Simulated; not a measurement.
# Ta2Se (P4/nmm): band structure with HSE06

Aim: the band structure of Ta2Se with HSE06.

Everything below comes from runs of the program. Logs are shortened: lines on timing, memory, paths and dates and some standing lists are left out, and cuts for length are marked.

**1. Starting point**

The structure is tetragonal, space group P4/nmm (No. 129). The conventional cell has a = 3.375 Å, b = 3.375 Å, c = 9.832 Å, α = 90.00°, β = 90.00°, γ = 90.00°. Around Ta (site symmetry 4mm) lie 9 Ta at 2.83 to 3.17 Å and 1 Se at 2.84 Å. Around Ta (site symmetry 4mm) lie 4 Se at 2.67 Å and 4 Ta at 2.90 Å. Se (site symmetry 4mm) is surrounded by 5 Ta at 2.67 to 2.84 Å.

**2. Band structure, HSE06**

The input, input:

```
crystal:
  lattice:
    - [3.375, 0.0, 0.0]
    - [0.0, 3.375, 0.0]
    - [0.0, 0.0, 9.832]
  atoms:
    - { symbol: Ta, position: [0.0, 0.5, 0.9224] }
    - { symbol: Ta, position: [0.5, 0.0, 0.0776] }
    - { symbol: Ta, position: [0.0, 0.5, 0.2447] }
    - { symbol: Ta, position: [0.5, 0.0, 0.7553] }
    - { symbol: Se, position: [0.0, 0.5, 0.6335] }
    - { symbol: Se, position: [0.5, 0.0, 0.3665] }
hamiltonian:
  xc: hse06
  pseudopotentials: { kind: paw }
kpoints:
  mp_grid: { grid: [6, 6, 2] }
  band_path:
    path:
      - [[0.0, 0.0, 0.0], [0.0, 0.5, 0.0], [0.5, 0.5, 0.0], [0.0, 0.0, 0.0], [0.0, 0.0, 0.5], [0.0, 0.5, 0.5], [0.5, 0.5, 0.5], [0.0, 0.0, 0.5]]
      - [[0.0, 0.5, 0.0], [0.0, 0.5, 0.5]]
      - [[0.5, 0.5, 0.0], [0.5, 0.5, 0.5]]
    npoints: 4
scf:
  occupations: { method: fermi_dirac, width: 0.05 }
  n_extra_bands: 15
output:
  forces: true
  stress: true
  eigenvalues: true
  fatbands: false
  write_density: true
  write_potential: true
  elf: true
  volumetric_format: npy
```

Potentials or basis: built-in PAW.

The program printed:

```text
Warning: output.stress: scf.convergence.dr2_threshold = 1e-7 eV (the SCF's general default) is looser than the 6e-10 eV advised for a printed stress (1e-10 eV for each atom of the cell: 6). What an SCF threshold leaves in a stress goes as its square root, and in the free energy as the threshold itself, and one threshold admits the most on a small cell: of the crystals measured, under no hybrid functional and no lock of the moments, on runs that ended without the residual-converged pass, on stresses that held no estimate of that error, the worst erred by over 100 MPa in a component at 1e-7 eV an atom and by under 5 at 1e-10. Set scf.convergence.dr2_threshold to 6e-10 eV or tighter. The threshold is an SCF's pass mark: one that does not reach it within its budget of iterations ends unconverged, or closes short of it on a stop that the run arms, and scf.convergence.dr2_threshold's page says what that costs each kind of run
Warning: output.stress: scf.exx.energy_threshold = 1e-6 eV is looser than the 6e-8 eV advised for a stress under a hybrid functional (1e-8 eV for each atom of the cell: 6). Every SCF of the exchange loop can meet its threshold on dr2 while the loop round them stops early: no threshold on dr2 bounds what that leaves in the stress. Set scf.exx.energy_threshold to 6e-8 eV or tighter. The threshold is the loop's pass mark: a loop that does not reach it within its budget of cycles ends unconverged, and scf.exx.energy_threshold's page has the law
scf.n_extra_bands = 15 over 42 filled bands (N_el = 84.0): the run solves 57 bands
GPUs: using 1 of 1 available (devices: 1).
Engine: dft, x86_64-unknown-linux-gnu
Pseudopotentials: kind: paw
Pseudopotential: Ta, paw, valence charge 13, recommended cutoff 420 eV (normal), Ta.paw
Pseudopotential: Se, paw, valence charge 16, recommended cutoff 420 eV (normal), Se.paw
Functional definition: HSE06
  parameter a = 0.25
  parameter omega = 0.11/bohr
  exchange = pbe_x - a*pbe_x_sr(omega) + a*exact_x_sr(omega)
  correlation = pbe_c
device memory: the entry about to start is reckoned to put 1.8 GiB on a device that reports 45.5 GiB free (of which the cap on the GPU budget leaves the run 18.0 GiB)
GPU FFT provider: cuFFT
GPU libraries: cuBLAS 13.8.2, cuFFT 12.4.0, cuSOLVER 12.3.4
Crystal: 6 atoms, lattice volume = 111.993 Å³
Basis set: ecut = 420 eV, 2201 PW (Γ), exchange–correlation on 48×48×144 points (8 copies of the dense FFT grid, shifted against one another)
Bands: 57, of which v1, the nominal top of the filled ones, is band 42 counted from 1 (41 counted from 0)
Symmetry: 16 space group operations
Space group: P4/nmm (ITA 129), of the structure as read, at distance tolerance 4.8e-5 Å
k-points: 20 of 72
Non-local potential: Ta, projectors of the file, l = 0: 3, l = 1: 2, l = 2: 2, l = 3: 1
Non-local potential: Se, projectors of the file, l = 0: 2, l = 1: 2, l = 2: 3, l = 3: 1
[... 86 lines left out ...]
E sigma→0 (E₀):  -50675.190754 eV
Entropy (-TS):   -0.021043 eV (-3.507 meV/atom)
Fermi energy:    17.051159 eV
--- Per-component energies (eV) ---
  E_band       = -1277.016358
  E_kinetic    = 1696.793579
  E_local      = -6655.259391  (includes V_loc(G=0)·N_el)
  E_nonlocal   = -1124.769261
  E_hartree    = 3016.156247
  E_xc         = -866.291637
  E_vxc        = -808.018380  (∫ρ·V_xc dr)
  E_exx        = -280.449610  (= α·E_x^exact, valence–valence)
  E_paw        = -37346.054762  (= ΣΔE_a)
  E_vpaw       = 142.823591  (= ΣTr[D̂ρ^β])
  E_aug_tail   = -0.000674  (compensation charges beyond the density's cutoff)
  E_ewald      = -9099.750821
  E_core_change = -15.553902  (= ΣΔE_core)
  E_smearing   = -0.021043  (= −TS)
  E_closure    = 0.000000  (closes the sum)
  Σ components = -50675.201275   (vs F -50675.201275, Δ=0.00e0)
--- Forces (eV/Å), atoms counted from 1 ---
  atom   1  Ta     0.00000000     0.00000000    -0.03817534
  atom   2  Ta     0.00000000     0.00000000     0.03817534
  atom   3  Ta     0.00000000     0.00000000    -0.12132625
  atom   4  Ta     0.00000000     0.00000000     0.12132625
  atom   5  Se     0.00000000     0.00000000     0.20057309
  atom   6  Se     0.00000000     0.00000000    -0.20057309
  max |Σ_I F_I| component: 0.00e0 eV/Å
--- Stress (GPa, compression-positive) ---
       -0.348085       0.000000       0.000000
        0.000000      -0.348085       0.000000
        0.000000       0.000000      -0.130043
  P = ⅓ Tr σ = -0.2754 GPa (-2.754 kbar)
--- Band table (eV; the first three rows and the last of 20) ---
  k-point 0: bands = ["-55.3534", "-55.3525", "-54.3167", "-54.1847", "-36.1848", "-36.1846", "-36.1788", "-36.1788", "-36.1779", "-36.1779", "-36.1615", "-36.1612", "-36.1584", "-36.1581", "-20.5120", "-20.5120", "-20.4937", "-20.4937", "-20.4720", "-20.4154", "-19.7149", "-19.5108", "-19.5108", "-19.2555", "-18.9942", "-18.9942", "-0.5578", "0.1671", "7.9366", "10.3588", "10.6698", "12.1904", "12.2916", "13.1819", "13.1819", "13.2754", "13.7920", "13.7920", "15.6667", "17.0292", "17.2292", "17.2292", "17.3371", "17.3371", "17.9199", "18.4502", "18.9962", "19.5746", "19.7112", "19.7112", "19.7723", "20.0502", "21.0957", "21.3896", "22.7244", "22.8691", "23.0506"]
  k-point 1: bands = ["-55.3535", "-55.3525", "-54.3167", "-54.1847", "-36.1848", "-36.1846", "-36.1788", "-36.1788", "-36.1779", "-36.1779", "-36.1615", "-36.1612", "-36.1584", "-36.1581", "-20.5121", "-20.5121", "-20.4935", "-20.4935", "-20.4720", "-20.4153", "-19.7149", "-19.5108", "-19.5108", "-19.2556", "-18.9941", "-18.9941", "-0.5302", "0.1302", "8.6685", "8.7159", "11.8920", "12.1999", "12.2290", "13.1932", "13.1932", "13.2483", "13.7760", "13.7760", "15.7154", "17.0309", "17.2271", "17.2271", "17.3257", "17.3257", "17.9148", "18.1513", "18.2173", "19.4719", "19.7796", "19.8203", "19.8203", "20.5670", "21.0057", "21.6662", "22.7658", "22.7658", "22.8622"]
  k-point 2: bands = ["-55.3509", "-55.3502", "-54.3068", "-54.1923", "-36.1846", "-36.1844", "-36.1789", "-36.1787", "-36.1781", "-36.1779", "-36.1618", "-36.1615", "-36.1577", "-36.1575", "-20.5800", "-20.5724", "-20.4944", "-20.4914", "-20.4809", "-20.4173", "-19.6979", "-19.5864", "-19.4832", "-19.1869", "-19.0333", "-19.0299", "-0.2787", "0.4007", "8.4035", "10.2466", "10.5932", "11.8544", "11.9405", "12.5090", "13.0007", "13.4341", "13.4986", "14.2992", "15.7430", "16.0874", "16.5568", "16.8318", "17.3495", "17.5447", "17.7916", "18.3289", "18.8056", "19.4342", "19.9247", "19.9484", "20.4606", "21.4722", "21.5434", "21.9438", "22.2585", "22.2987", "23.2719"]
  k-point 19: bands = ["-55.3354", "-55.3354", "-54.2387", "-54.2387", "-36.1828", "-36.1828", "-36.1799", "-36.1799", "-36.1786", "-36.1786", "-36.1631", "-36.1631", "-36.1532", "-36.1532", "-20.7702", "-20.7702", "-20.7204", "-20.7204", "-20.3623", "-20.3623", "-19.7579", "-19.7579", "-19.4792", "-19.4792", "-19.0309", "-19.0309", "1.3935", "1.3935", "9.5381", "9.5381", "10.3686", "10.3686", "10.9667", "10.9667", "13.1993", "13.1993", "14.3264", "14.3264", "14.5936", "14.5936", "16.1007", "16.1007", "18.0589", "18.0589", "20.4421", "20.4421", "20.8280", "20.8280", "20.9296", "20.9296", "21.2283", "21.2283", "22.0182", "22.0182", "22.0789", "22.0789", "24.5430"]
```

bands.tsv:

```text
[... 61 lines left out ...]
```

It took 2.8 min on 1 × NVIDIA H100 80GB HBM3 with 2 threads of AMD EPYC 7R13 (Zen 3), shared host; peak memory 3 GiB.

What came out:

| Item | Value |
| --- | --- |
| Free energy | -50675.2013 eV |
| Pressure | -0.3 GPa |
| Largest force | 0.201 eV/Å |
| Band gap on the k mesh | none (metal or under the smearing width) |

Forces on the atoms (eV/Å):
```
Ta   0.000  0.000 -0.038
Ta   0.000  0.000  0.038
Ta   0.000  0.000 -0.121
Ta   0.000  0.000  0.121
Se   0.000  0.000  0.201
Se   0.000  0.000 -0.201
```

Levels at the corners of the path, in eV from the Fermi level:
| point | band 40 | band 41 | band 42 | band 43 | band 44 | band 45 |
| --- | --- | --- | --- | --- | --- | --- |
| Γ | -0.02 | 0.18 | 0.18 | 0.29 | 0.29 | 0.87 |
| X | -1.76 | -1.63 | -1.63 | 0.60 | 0.60 | 1.36 |
| M | -2.46 | -0.98 | -0.98 | 1.57 | 1.57 | 3.30 |
| Γ | -0.02 | 0.18 | 0.18 | 0.29 | 0.29 | 0.87 |
| Z | -0.02 | 0.18 | 0.18 | 0.27 | 0.27 | 0.86 |
| R | -1.81 | -1.41 | -1.41 | 0.87 | 0.87 | 1.63 |
| A | -2.46 | -0.95 | -0.95 | 1.01 | 1.01 | 3.39 |
| Z | -0.02 | 0.18 | 0.18 | 0.27 | 0.27 | 0.86 |
| X | -1.76 | -1.63 | -1.63 | 0.60 | 0.60 | 1.36 |
| R | -1.81 | -1.41 | -1.41 | 0.87 | 0.87 | 1.63 |
| M | -2.46 | -0.98 | -0.98 | 1.57 | 1.57 | 3.30 |
| A | -2.46 | -0.95 | -0.95 | 1.01 | 1.01 | 3.39 |

Caveat: spin-orbit coupling is left out, which moves the levels of the heavy elements; the PAW data sets come from PBE, with cores solved anew for the run's functional, which leaves a small shift of forces and pressure; the thresholds are loose for stress.
